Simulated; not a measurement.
Crystal: SiC (Moissanite 3C).

```
Si C
1.0
     0.00000    2.17900    2.17900
     2.17900    0.00000    2.17900
     2.17900    2.17900    0.00000
Si C
1 1
Direct
  0.00000 0.00000 0.00000
  0.75000 0.75000 0.75000
```

Base run:

| Item | Value |
| --- | --- |
| Program | unnamed code |
| Functional | PBE |
| Potentials or basis | built-in PAW |
| Cutoff | 420 eV (not typed: the program's choice for these potentials) |
| k mesh | 10 × 10 × 10 |
| Occupations | fermi-dirac, width 0.05 eV |
| Spin | no spin polarisation |

Its results: band gap on the k mesh 1.36 eV, indirect (least direct gap 4.55 eV); pressure 3.3 GPa.

Q: The run is repeated on the same cell with these changes: functional from PBE to revPBE. What comes out?

A: Band gap on the k mesh 1.36 eV, indirect (least direct gap 4.55 eV); pressure 5.7 GPa.

revPBE binds less tightly than PBE, so the same cell stands under more pressure.

Caveats: the PAW data sets come from PBE, with cores solved anew for the run's functional, which leaves a small shift of forces and pressure (some runs).

Wall-clock times with 2 atoms in the input: revPBE band structure, 1.2 s; PBE band structure, 1.4 s. They ran on 2 threads of AMD EPYC 7B13 (Zen 3). Each time covers all that its run computed. The hosts were shared, and the program was a development build.
